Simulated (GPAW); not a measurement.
# La3AlN (Pm-3m) in GPAW: convergence with density grid spacing (A)

Aim: find how far density grid spacing (A) must go before the results for La3AlN settle, at LDA. This setting moves, with any that are tied to it; all else stays.

Everything below comes from runs of GPAW 26.7.0. Logs are shortened: lines on timing, memory, paths and dates and some standing lists are left out, and cuts for length are marked. The log counts tension as positive stress, the text compression.

**1. Starting point**

It takes space group Pm-3m (No. 221, cubic). The conventional cell has a = 5.098 Å, b = 5.098 Å, c = 5.098 Å, α = 90.00°, β = 90.00°, γ = 90.00°. Around La (site symmetry 4/mmm) lie 2 N at 2.55 Å. Al (site symmetry m-3m) has 12 La at 3.60 Å as nearest neighbours. N (site symmetry m-3m) is surrounded by 6 La at 2.55 Å.

The cell comes from a database or a generator and needn't be the stable form of this composition.

**2. With density grid spacing (A) 0.24**

Contents of run.py:

```python
from ase.dft.bandgap import bandgap
from ase.io import read, write
from ase.units import GPa
from gpaw import GPAW, PW

atoms = read('POSCAR')

calc = GPAW(mode=PW(800),
            h=0.24,
            xc='LDA',
            kpts={'size': (4, 4, 4), 'gamma': True},
            occupations={'name': 'fermi-dirac', 'width': 0.05},
            nbands=47,
            convergence={'density': 1e-05, 'energy': 1e-05},
            maxiter=100,
            txt='gpaw.txt')
atoms.calc = calc
energy = atoms.get_potential_energy()
forces = atoms.get_forces()
stress = atoms.get_stress()
calc.write('gs.gpw')
write('result.traj', atoms)
print(f'Energy: {energy:.6f} eV')
print('Forces (eV/A):')
print(forces.round(4))
print('Stress (GPa):', (stress / GPa).round(3))
print('Fermi level:', round(calc.get_fermi_level(), 4), 'eV')
print(f'Gap: {bandgap(calc)[0]:.4f} eV, direct: {bandgap(calc, direct=True)[0]:.4f} eV')
```

Contents of POSCAR:

```
La3AlN
1.0
    5.0975180767      0.0000000000      0.0000000000
    0.0000000000      5.0975180767      0.0000000000
    0.0000000000      0.0000000000      5.0975180767
La Al N
3 1 1
Direct
    0.5000000000      0.0000000000      0.5000000000
    0.0000000000      0.5000000000      0.5000000000
    0.5000000000      0.5000000000      0.0000000000
    0.0000000000      0.0000000000      0.0000000000
    0.5000000000      0.5000000000      0.5000000000
```

Potentials or basis: the program's PAW data sets (release 1.2.1) made for this functional, pw.

Launch:

```
$ OMP_NUM_THREADS=1 python run.py
```

It took 44 s on 1 thread of Intel Xeon Platinum 8488C (Sapphire Rapids), shared host; peak memory 0.29 GiB.

What came out:

```
Free energy            : -33.4320 eV
Pressure               : -4.6 GPa
Band gap on the k mesh : none (metal or under the smearing width)
```

**3. With density grid spacing (A) 0.2**

Changes to run.py since step 2:

```diff
@@ -8,3 +8,3 @@
 calc = GPAW(mode=PW(800),
-            h=0.24,
+            h=0.2,
             xc='LDA',
```

POSCAR is that of step 2.

Potentials or basis: the program's PAW data sets (release 1.2.1) made for this functional, pw.

Launch:

```
$ OMP_NUM_THREADS=1 python run.py
```

Wall time 52 s (1 thread of Intel Xeon Platinum 8488C (Sapphire Rapids), shared host); peak memory 0.29 GiB.

Results:

* Free energy: -33.4358 eV
* Pressure: -4.5 GPa
* Band gap on the k mesh: none (metal or under the smearing width)

**4. With density grid spacing (A) 0.17**

Changes to run.py since step 3:

```diff
@@ -8,3 +8,3 @@
 calc = GPAW(mode=PW(800),
-            h=0.2,
+            h=0.17,
             xc='LDA',
```

POSCAR is that of step 3.

Launch:

```
$ OMP_NUM_THREADS=1 python run.py
```

Wall time 50 s (1 thread of Intel Xeon Platinum 8488C (Sapphire Rapids), shared host); peak memory 0.3 GiB.

Results:

```
Free energy            : -33.4428 eV
Pressure               : -4.4 GPa
Band gap on the k mesh : none (metal or under the smearing width)
```

**5. With density grid spacing (A) 0.15**

Changes to run.py since step 4:

```diff
@@ -8,3 +8,3 @@
 calc = GPAW(mode=PW(800),
-            h=0.17,
+            h=0.15,
             xc='LDA',
```

POSCAR is that of step 4.

Launch:

```
$ OMP_NUM_THREADS=1 python run.py
```

It took 65 s on 1 thread of Intel Xeon Platinum 8488C (Sapphire Rapids), shared host; peak memory 0.33 GiB.

Results (log left out):

- Free energy: -33.4408 eV
- Pressure: -4.4 GPa
- Band gap on the k mesh: none (metal or under the smearing width)

**6. With density grid spacing (A) 0.13**

Changes to run.py since step 5:

```diff
@@ -8,3 +8,3 @@
 calc = GPAW(mode=PW(800),
-            h=0.15,
+            h=0.13,
             xc='LDA',
```

POSCAR is that of step 5.

Potentials or basis: the program's PAW data sets (release 1.2.1) made for this functional, pw.

Launch:

```
$ OMP_NUM_THREADS=1 python run.py
```

It took 73 s on 1 thread of Intel Xeon Platinum 8488C (Sapphire Rapids), shared host; peak memory 0.38 GiB.

It converged, with:

- Free energy: -33.4408 eV
- Pressure: -4.4 GPa
- Band gap on the k mesh: none (metal or under the smearing width)

**7. With density grid spacing (A) 0.11**

Changes to run.py since step 6:

```diff
@@ -8,3 +8,3 @@
 calc = GPAW(mode=PW(800),
-            h=0.13,
+            h=0.11,
             xc='LDA',
```

POSCAR is that of step 6.

Launch:

```
$ OMP_NUM_THREADS=1 python run.py
```

Wall time 97 s (1 thread of Intel Xeon Platinum 8488C (Sapphire Rapids), shared host); peak memory 0.53 GiB.

The run converged. Its results:

```
Free energy            : -33.4408 eV
Pressure               : -4.4 GPa
Band gap on the k mesh : none (metal or under the smearing width)
```

**8. With density grid spacing (A) 0.09**

Changes to run.py since step 7:

```diff
@@ -8,3 +8,3 @@
 calc = GPAW(mode=PW(800),
-            h=0.11,
+            h=0.09,
             xc='LDA',
```

POSCAR is that of step 7.

Potentials or basis: the program's PAW data sets (release 1.2.1) made for this functional, pw.

Launch:

```
$ OMP_NUM_THREADS=1 python run.py
```

gpaw.txt:

```text
__  _  _
 | _ |_)|_||  |
 |__||  | ||/\| - 26.7.0

Input parameters:
  mode=PW(ecut=800.0),
  convergence={'density': 1e-05, 'energy': 1e-05},
  h=0.09,
  kpts=MonkhorstPack(size=(4, 4, 4), gamma=True),
  maxiter=100,
  nbands=47,
  occupations=Occupations(name='fermi-dirac', width=0.05),
  xc=XC(name='LDA')

Diagonalizing LCAO Hamiltonian
Converting LCAO to pw mode
    .------------.
   /|            |
  / |            |
 *  |            |
 |  |            |
 | La    N       |
 |  .--La--------.
 | /     La     /
 |/            /
 Al-----------*

Atoms  # Å, Bohr magnetons
|   | symbol |        x |        y |        z |    initial magnetic moments |
|---|--------|----------|----------|----------|-----------------------------|
| 0 |     La | 2.548759 | 0.000000 | 2.548759 | ( 0.0000,  0.0000,  0.0000) |
| 1 |     La | 0.000000 | 2.548759 | 2.548759 | ( 0.0000,  0.0000,  0.0000) |
| 2 |     La | 2.548759 | 2.548759 | 0.000000 | ( 0.0000,  0.0000,  0.0000) |
| 3 |     Al | 0.000000 | 0.000000 | 0.000000 | ( 0.0000,  0.0000,  0.0000) |
| 4 |      N | 2.548759 | 2.548759 | 2.548759 | ( 0.0000,  0.0000,  0.0000) |

Unit cell  # Å
| periodic |        x |        y |        z |  lengths |    angles |
|----------|----------|----------|----------|----------|-----------|
|      yes | 5.097518 | 0.000000 | 0.000000 | 5.097518 | 90.000000 |
|      yes | 0.000000 | 5.097518 | 0.000000 | 5.097518 | 90.000000 |
|      yes | 0.000000 | 0.000000 | 5.097518 | 5.097518 | 90.000000 |

Number of symmetries: 48
Symmetry operations  # r_c * U_cc + t_c -> r_c
|    | kind |            matrix            |
|----|------|------------------------------|
|  0 |  E   |  1, 0, 0,  0, 1, 0,  0, 0, 1 |
|  1 |  σ   |  1, 0, 0,  0, 1, 0,  0, 0,-1 |
|  2 |  σ   |  1, 0, 0,  0, 0, 1,  0, 1, 0 |
|  3 |  C4  |  1, 0, 0,  0, 0, 1,  0,-1, 0 |
|  4 |  C4  |  1, 0, 0,  0, 0,-1,  0, 1, 0 |
|  5 |  σ   |  1, 0, 0,  0, 0,-1,  0,-1, 0 |
|  6 |  σ   |  1, 0, 0,  0,-1, 0,  0, 0, 1 |
|  7 |  C2  |  1, 0, 0,  0,-1, 0,  0, 0,-1 |
|  8 |  σ   |  0, 1, 0,  1, 0, 0,  0, 0, 1 |
|  9 |  C2  |  0, 1, 0,  1, 0, 0,  0, 0,-1 |
| 10 |  C3  |  0, 1, 0,  0, 0, 1,  1, 0, 0 |
| 11 |  S6  |  0, 1, 0,  0, 0, 1, -1, 0, 0 |
| 12 |  S6  |  0, 1, 0,  0, 0,-1,  1, 0, 0 |
| 13 |  C3  |  0, 1, 0,  0, 0,-1, -1, 0, 0 |
| 14 |  C4  |  0, 1, 0, -1, 0, 0,  0, 0, 1 |
| 15 |  S4  |  0, 1, 0, -1, 0, 0,  0, 0,-1 |
| 16 |  C3  |  0, 0, 1,  1, 0, 0,  0, 1, 0 |
| 17 |  S6  |  0, 0, 1,  1, 0, 0,  0,-1, 0 |
| 18 |  σ   |  0, 0, 1,  0, 1, 0,  1, 0, 0 |
| 19 |  C4  |  0, 0, 1,  0, 1, 0, -1, 0, 0 |
| 20 |  C2  |  0, 0, 1,  0,-1, 0,  1, 0, 0 |
| 21 |  S4  |  0, 0, 1,  0,-1, 0, -1, 0, 0 |
| 22 |  S6  |  0, 0, 1, -1, 0, 0,  0, 1, 0 |
| 23 |  C3  |  0, 0, 1, -1, 0, 0,  0,-1, 0 |
| 24 |  S6  |  0, 0,-1,  1, 0, 0,  0, 1, 0 |
| 25 |  C3  |  0, 0,-1,  1, 0, 0,  0,-1, 0 |
| 26 |  C4  |  0, 0,-1,  0, 1, 0,  1, 0, 0 |
| 27 |  σ   |  0, 0,-1,  0, 1, 0, -1, 0, 0 |
| 28 |  S4  |  0, 0,-1,  0,-1, 0,  1, 0, 0 |
| 29 |  C2  |  0, 0,-1,  0,-1, 0, -1, 0, 0 |
| 30 |  C3  |  0, 0,-1, -1, 0, 0,  0, 1, 0 |
| 31 |  S6  |  0, 0,-1, -1, 0, 0,  0,-1, 0 |
| 32 |  C4  |  0,-1, 0,  1, 0, 0,  0, 0, 1 |
| 33 |  S4  |  0,-1, 0,  1, 0, 0,  0, 0,-1 |
| 34 |  S6  |  0,-1, 0,  0, 0, 1,  1, 0, 0 |
| 35 |  C3  |  0,-1, 0,  0, 0, 1, -1, 0, 0 |
| 36 |  C3  |  0,-1, 0,  0, 0,-1,  1, 0, 0 |
| 37 |  S6  |  0,-1, 0,  0, 0,-1, -1, 0, 0 |
| 38 |  σ   |  0,-1, 0, -1, 0, 0,  0, 0, 1 |
| 39 |  C2  |  0,-1, 0, -1, 0, 0,  0, 0,-1 |
| 40 |  σ   | -1, 0, 0,  0, 1, 0,  0, 0, 1 |
| 41 |  C2  | -1, 0, 0,  0, 1, 0,  0, 0,-1 |
| 42 |  C2  | -1, 0, 0,  0, 0, 1,  0, 1, 0 |
| 43 |  S4  | -1, 0, 0,  0, 0, 1,  0,-1, 0 |
| 44 |  S4  | -1, 0, 0,  0, 0,-1,  0, 1, 0 |
| 45 |  C2  | -1, 0, 0,  0, 0,-1,  0,-1, 0 |
| 46 |  C2  | -1, 0, 0,  0,-1, 0,  0, 0, 1 |
| 47 |  i   | -1, 0, 0,  0,-1, 0,  0, 0,-1 |

BZ-sampling:
  Number of BZ points: 64
  Number of IBZ points: 10

  Monkhorst-Pack size: [4, 4, 4]
  Monkhorst-Pack shift: [0.125, 0.125, 0.125]

K-points  # in reciprocal-cell coordinates
|   |                                coordinates |     weight |
|---|--------------------------------------------|------------|
| 0 | (  0.00000000,   0.00000000,   0.00000000) | 0.01562500 |
| 1 | (  0.25000000,   0.00000000,   0.00000000) | 0.09375000 |
| 2 | (  0.25000000,   0.25000000,   0.00000000) | 0.18750000 |
| 3 | (  0.25000000,   0.25000000,   0.25000000) | 0.12500000 |
| 4 | (  0.50000000,   0.00000000,   0.00000000) | 0.04687500 |
| 5 | (  0.50000000,   0.25000000,   0.00000000) | 0.18750000 |
| 6 | (  0.50000000,   0.25000000,   0.25000000) | 0.18750000 |
| 7 | (  0.50000000,   0.50000000,   0.00000000) | 0.04687500 |
| 8 | (  0.50000000,   0.50000000,   0.25000000) | 0.09375000 |
| 9 | (  0.50000000,   0.50000000,   0.50000000) | 0.01562500 |

Plane wave coefficients: 6859
Cutoff: 800.0 eV

Spin-components: 1 (collinear spins)
Bands:           47
Projectors:      34
Spin-degeneracy: 2
Datatype:        complex128

Parallelization:
  kpt:    1
  domain: 1
  band:   1

Density:
  Valence electrons: 41.0
  Components: 1
  Grid points: [60 60 60]
  Charge: 0.0  # |e|

Potential:
  Grid points: [60 60 60]

species:
  La:
    name:    Lanthanum
    Z:       57.0
    valence: 11
    core:    46
    charge:  0.0  # [|e|]
    compensation charges:
      type: gauss
      rc: 0.35  # [Å]
      lmax: 2
    cutoffs:
      filter: 1.17  # [Å]
      core: 2.19  # [Å]
    projectors
    | kind |    occ | energy [eV] | rcut [Å] |
    |------|--------|-------------|----------|
    |   5s |  2.000 |     -39.071 |    1.164 |
    |   6s |  2.000 |      -3.813 |    1.164 |
    |   5p |  6.000 |     -22.478 |    1.164 |
    |   6p |  0.000 |      -1.412 |    1.164 |
    |   5d |  1.000 |      -3.204 |    1.164 |
    |   4f |  0.000 |      -4.581 |    1.164 |
    |    d |        |      24.008 |    1.164 |
    |    f |        |      22.631 |    1.164 |

    Using partial waves for La as LCAO basis

  Al:
    name:    Aluminium
    Z:       13.0
    valence: 3
    core:    10
    charge:  0.0  # [|e|]
    compensation charges:
      type: gauss
      rc: 0.34  # [Å]
      lmax: 2
    cutoffs:
      filter: 1.91  # [Å]
      core: 2.36  # [Å]
    projectors
    | kind |    occ | energy [eV] | rcut [Å] |
    |------|--------|-------------|----------|
    |   3s |  2.000 |      -7.830 |    1.085 |
    |   3p |  1.000 |      -2.783 |    1.085 |
    |    s |        |      19.382 |    1.085 |
    |    p |        |      24.428 |    1.085 |
    |    d |        |       0.000 |    1.085 |

    Using partial waves for Al as LCAO basis

  N:
    name:    Nitrogen
    Z:       7.0
    valence: 5
    core:    2
    charge:  0.0  # [|e|]
    compensation charges:
      type: gauss
      rc: 0.18  # [Å]
      lmax: 2
    cutoffs:
      filter: 1.11  # [Å]
      core: 0.96  # [Å]
    projectors
    | kind |    occ | energy [eV] | rcut [Å] |
    |------|--------|-------------|----------|
    |   2s |  2.000 |     -18.420 |    0.603 |
    |   2p |  3.000 |      -7.237 |    0.529 |
    |    s |        |       8.791 |    0.603 |
    |    p |        |      19.974 |    0.529 |
    |    d |        |       0.000 |    0.577 |

    Using partial waves for N as LCAO basis

Reference energy: -700865.164484  # eV

eigensolver:
  PPCG
  Converge bands: occupied
  niter=2

density mixing:
  MSR1-Mixer
  Pratt-step length: 0.05
  Maximum mixing coefficient: 0.75
  Old densities: 10
  SVD Regularization: 0.005
  Good broyden scale: 1.0
  Trust region scale: 1.0
  Backstep threshold: 4.0
  History deletion threshold: 6.0
  Fourier metric: weight=20.0, sigma=0.015

occupation numbers:
  Fermi-Dirac:
    width: 0.0500  # eV

poisson solver:
  ecut: 6400.0  # eV

xc functional:
  name: None

convergence criteria:
- Maximum integral of absolute [dens]ity change: 1e-05 electrons / valence electron
- Maximum [total energy] change in last 3 cyles: 1e-05 eV / valence electron
- Maximum integral of absolute [eigenst]ate change: 4e-08 eV^2 / valence electron
maximum number of iterations: 100

SCF iterations
|iter     | |      energy | eigst |  dens |
|---------|-|-------------|-------|-------|
|iter:   1| |  -36.263106 | +0.30 |       |
|iter:   2| |  -35.276051 | -0.71 | -1.07 |
|iter:   3| |  -33.446101 | +0.04 | -1.12 |
|iter:   4| |  -33.429255 | -1.08 | -1.56 |
|iter:   5| |  -33.430348 | -1.75 | -1.76 |
|iter:   6| |  -33.427612 | -2.74 | -2.39 |
|iter:   7| |  -33.427871 | -3.42 | -2.85 |
|iter:   8| |  -33.427902c| -4.36 | -3.23 |
|iter:   9| |  -33.427906c| -4.90 | -3.77 |
|iter:  10| |  -33.427907c| -5.64 | -4.54 |
|iter:  11| |  -33.427907c| -6.04 | -5.03c|
|iter:  12| |  -33.427907c| -6.58 | -5.31c|
|iter:  13| |  -33.427907c| -6.83 | -5.88c|
|iter:  14| |  -33.427907c| -7.35 | -6.12c|
|iter:  15| |  -33.427907c| -7.93c| -6.41c|

Converged in 15 steps
Energy contributions relative to reference atoms: (reference = -700865.164484)

Energy contributions:
  Kinetic:          38.379563
  Coulomb:         -29.576167
  Zero:             -1.307381
  External:          0.000000
  Xc:              -40.910987
  Entropy:          -0.025871
  Spinorbit:         0.000000
  ----------------------------
  Free energy:     -33.440843
  Extrapolated:    -33.427907

dipole moment: (-41.301534, -41.301534, -41.301534)  # |e|*Ang

Fermi level: 8.954
Eigenvalues  # (at kpt = [0.000, 0.000, 0.000])
| band index |      eig [eV] | occ [0-2] |
|------------|---------------|-----------|
|          0 |       -23.718 |     2.000 |
|        ... |               |           |
|         14 |         7.492 |     2.000 |
|         15 |         7.492 |     2.000 |
|         16 |         7.492 |     2.000 |
|         17 |         8.034 |     2.000 |
|         18 |         8.034 |     2.000 |
|         19 |         8.112 |     2.000 |
[... 8 lines left out ...]
|         28 |        11.055 |     0.000 |
|         29 |        11.263 |     0.000 |
|        ... |               |           |
|         46 |        12.453 |     0.000 |

No gap
No difference between direct/indirect transitions

Forces  # eV/Ang
|        x |        y |        z |
|----------|----------|----------|
|  0.00000 |  0.00000 | -0.00000 |  # La   0
|  0.00000 |  0.00000 |  0.00000 |  # La   1
| -0.00000 | -0.00000 |  0.00000 |  # La   2
| -0.00000 | -0.00000 |  0.00000 |  # Al   3
|  0.00000 |  0.00000 |  0.00000 |  # N    4

Stress tensor  # eV/Ang^3
|        x |        y |        z |
|----------|----------|----------|
| 0.027533 | 0.000000 | 0.000000 |
| 0.000000 | 0.027533 | 0.000000 |
| 0.000000 | 0.000000 | 0.027533 |

# Writing to gs.gpw (mode='')
```

It took 2.8 min on 1 thread of Intel Xeon Platinum 8488C (Sapphire Rapids), shared host; peak memory 0.79 GiB.

Results:

```
Free energy            : -33.4408 eV
Pressure               : -4.4 GPa
Band gap on the k mesh : none (metal or under the smearing width)
```

**9. The series at a glance**

```
density grid spacing (A)  energy less the tightest run, at zero smearing (meV/atom)  pressure (GPa)  SCF cycles  CPU time (s)  peak memory (GiB)
                    0.24                                                       1.77           -4.59          15            44               0.29
                     0.2                                                       1.01           -4.48          14            52               0.29
                    0.17                                                      -0.39           -4.41          15            50                0.3
                    0.15                                                       0.00           -4.41          14            65               0.33
                    0.13                                                       0.00           -4.41          15            73               0.38
                    0.11                                                       0.00           -4.41          15            97               0.53
                    0.09                                                       0.00           -4.41          15           170               0.79
```

Against the tightest run, the energy stays within 1 meV/atom from 0.17 on; the pressure stays within 0.1 GPa from 0.2 on. The tightest run that finished is the yardstick and may itself not be fully converged.

Caveats: one-centre terms of the f shell are cut off.
